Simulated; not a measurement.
**CuCl: single point with PBE**

The system is CuCl.

```
Cu Cl
1.0
     3.94910    0.00000    0.00000
    -1.97455    3.42002    0.00000
     0.00000    0.00000    6.42000
Cu Cl
2 2
Direct
  0.66667 0.33333 0.50000
  0.33333 0.66667 0.00000
  0.66667 0.33333 0.88500
  0.33333 0.66667 0.38500
```

The cell isn't the ideal one: strained by +1 %.

```
Program             : unnamed code
Task                : single point
Functional          : PBE
Potentials or basis : built-in PAW
Cutoff              : 420 eV (not typed: the program's choice for these potentials)
k mesh              : 6 × 6 × 3
Occupations         : fermi-dirac, width 0.05 eV
Spin                : no spin polarisation
```

```json
{"Pressure": "-3.1 GPa", "Largest force": "0.027 eV/Å", "Band gap on the k mesh": "0.41 eV, direct"}
```

Forces in eV/Å, atoms in the order of the input:
```
Cu   0.000  0.000  0.027
Cu   0.000  0.000  0.027
Cl   0.000  0.000 -0.027
Cl   0.000  0.000 -0.027
```

Stress tensor (GPa, compression positive):
```
-3.19  0.00  0.00
 0.00 -3.19  0.00
 0.00  0.00 -3.03
```

Levels at points of the mesh, in eV from the valence-band top:
```csv
k point,band 24,band 25,band 26,band 27,band 28,band 29
"(0.00, 0.00, 0.00)",-0.20,0.00,0.00,0.41,2.46,6.48
"(0.00, -0.50, 0.00)",-0.92,-0.53,-0.52,3.13,3.83,4.78
```

It took 1.5 s on 2 threads of Arm Neoverse V2, on a shared host, peak memory 0.31 GiB.

Caveat: odd divisions of the mesh miss points on the zone boundary, where band edges often lie, so the gap on the mesh can be too wide.
